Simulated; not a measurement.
**ZrO2 (P4_2/nmc): scan of the energy under strain in Python**

A script is to give a scan of the energy under strain; the system is ZrO2 (P4_2/nmc).

All numbers are computed with an electronic-structure code through its Python package. Level of theory: DFT PBE, plane waves, PAW.

**1. The structure**

It takes space group P4_2/nmc (No. 137, tetragonal). The conventional cell has a = 3.596 Å, b = 3.596 Å, c = 5.177 Å, α = 90.00°, β = 90.00°, γ = 90.00°. Zr (site symmetry -4m2) is surrounded by 8 O at 2.08 to 2.37 Å. O (site symmetry 2mm) is surrounded by 4 Zr at 2.08 to 2.37 Å.

No structure file is read: the coordinates are typed or built in the script.

**2. The script**

File strain_zro2.py:

```python
"""Energy of ZrO2 under rhombohedral strain, ions carried with the cell."""

import warnings

import dft as az
import numpy as np

FUNCTIONAL = "pbe"
OCCUPATIONS = "fermi_dirac"
WIDTH_EV = 0.05
CUTOFF_EV = 520
MESH = (6, 6, 4)

vectors0 = np.array([
    [3.5961, 0.0, 0.0],
    [0.0, 3.5961, 0.0],
    [0.0, 0.0, 5.177],
])
sites = [
    ("Zr", (0.0, 0.0, 0.0)),
    ("Zr", (0.5, 0.5, 0.5)),
    ("O", (0.0, 0.5, 0.203)),
    ("O", (0.0, 0.5, 0.703)),
    ("O", (0.5, 0.0, 0.297)),
    ("O", (0.5, 0.0, 0.797)),
]


def on_lattice(cell):
    crystal = az.Crystal(lattice=az.Lattice.of(cell))
    for symbol, position in sites:
        crystal = crystal.atom(symbol, position)
    return crystal

warnings.simplefilter("ignore", az.DeckWarning)

# clamped ions: the fractional positions stay as typed
values = np.linspace(-0.05, 0.05, 7)
energies = []
for d in values:
    strain = d / 2 * (np.ones((3, 3)) - np.eye(3))
    cell = vectors0 @ (np.eye(3) + strain)
    base = (
        on_lattice(cell).calculation()
        .pseudopotentials("paw")
        .functional(FUNCTIONAL)
        .occupations(OCCUPATIONS, width=WIDTH_EV)
        .basis(CUTOFF_EV)
        .kpoints(*MESH)
    )
    report = base.run().report
    energies.append(report["free_energy_ev"] / len(sites))
    print(f"d = {d:+.4f}  F = {energies[-1]:.5f} eV/atom")
energies = np.array(energies)

for value, e in zip(values, energies):
    print(f"strain {value:7.3f}   E - Emin = {1000 * (e - energies.min()):9.3f} meV/atom")
curvature = 2 * np.polyfit(values, energies, 3)[1]
volume = abs(np.linalg.det(vectors0)) / len(sites)
print(f"d2E/dd2 over the volume: {curvature / volume * 160.21766:.1f} GPa")
```

**3. What the engine is handed**

The package turns the script's settings into the engine's input (first run):

```yaml
crystal:
  lattice:
    - [3.5961, -0.0899025, -0.0899025]
    - [-0.0899025, 3.5961, -0.0899025]
    - [-0.12942499999999998, -0.12942499999999998, 5.177]
  atoms:
    - { symbol: Zr, position: [0.0, 0.0, 0.0] }
    - { symbol: Zr, position: [0.5, 0.5, 0.5] }
    - { symbol: O, position: [0.0, 0.5, 0.203] }
    - { symbol: O, position: [0.0, 0.5, 0.703] }
    - { symbol: O, position: [0.5, 0.0, 0.297] }
    - { symbol: O, position: [0.5, 0.0, 0.797] }
basis:
  ecutwfc: 520.0
kpoints:
  mp_grid:
    grid: [6, 6, 4]
hamiltonian:
  xc: pbe
  pseudopotentials:
    kind: paw
scf:
  occupations:
    method: fermi_dirac
    width: 0.05
```

**4. Launch**

Started as:

```bash
$ python strain_zro2.py
```

Output:

```text
d = -0.0500  F = -1774.60496 eV/atom
d = -0.0333  F = -1774.62348 eV/atom
d = -0.0167  F = -1774.63430 eV/atom
d = +0.0000  F = -1774.63782 eV/atom
d = +0.0167  F = -1774.63440 eV/atom
d = +0.0333  F = -1774.62429 eV/atom
d = +0.0500  F = -1774.60770 eV/atom
strain  -0.050   E - Emin =    32.860 meV/atom
strain  -0.033   E - Emin =    14.342 meV/atom
strain  -0.017   E - Emin =     3.527 meV/atom
strain   0.000   E - Emin =     0.000 meV/atom
strain   0.017   E - Emin =     3.426 meV/atom
strain   0.033   E - Emin =    13.533 meV/atom
strain   0.050   E - Emin =    30.124 meV/atom
d2E/dd2 over the volume: 361.9 GPa
```

Run time: 33 s. Hardware: 1 thread of Arm Neoverse V2, shared host; peak memory 0.44 GiB.

**5. What changed from run to run**

The engine's inputs for some of the other runs:

Run 5, against run 1:

```diff
@@ -3,3 +3,3 @@
-    - [3.5961, -0.0899025, -0.0899025]
-    - [-0.0899025, 3.5961, -0.0899025]
-    - [-0.12942499999999998, -0.12942499999999998, 5.177]
+    - [3.5961, 0.02996749999999999, 0.02996749999999999]
+    - [0.02996749999999999, 3.5961, 0.02996749999999999]
+    - [0.043141666666666655, 0.043141666666666655, 5.177]
```

Run 6, against run 1:

```diff
@@ -3,3 +3,3 @@
-    - [3.5961, -0.0899025, -0.0899025]
-    - [-0.0899025, 3.5961, -0.0899025]
-    - [-0.12942499999999998, -0.12942499999999998, 5.177]
+    - [3.5961, 0.05993499999999998, 0.05993499999999998]
+    - [0.05993499999999998, 3.5961, 0.05993499999999998]
+    - [0.08628333333333331, 0.08628333333333331, 5.177]
```

Run 7, against run 1:

```diff
@@ -3,3 +3,3 @@
-    - [3.5961, -0.0899025, -0.0899025]
-    - [-0.0899025, 3.5961, -0.0899025]
-    - [-0.12942499999999998, -0.12942499999999998, 5.177]
+    - [3.5961, 0.0899025, 0.0899025]
+    - [0.0899025, 3.5961, 0.0899025]
+    - [0.12942499999999998, 0.12942499999999998, 5.177]
```

**6. The engine's runs**

From the records of these 7 runs:

```csv
run,strain,energy from run 4 (meV/atom),SCF cycles,CPU time (s)
1,-0.050,32.86,6,4.6
2,-0.033,14.34,6,4.8
3,-0.017,3.53,6,4.8
4,0.000,0.00,6,3.1
5,0.017,3.43,6,4.8
6,0.033,13.53,6,4.8
7,0.050,30.12,6,5
```

**7. What came out**

| quantity | value |
| --- | --- |
| curvature under the strain | 361.9 GPa |
| runs compared | 7 |
| range of energy | 32.86 meV/atom |
| lowest point, strain | 0.000 |

In words: Against the unstrained cell the energy per atom changes by +32.86 meV at one end of the scan and +30.12 meV at the other, and its second derivative over the volume is 361.9 GPa. What to keep in mind:
- Spin is left out of this run.
- The curvature belongs to this strain pattern and to the cell's stress; it equals a single elastic constant only for simple patterns.
- The ions keep their fractional positions (clamped ions).
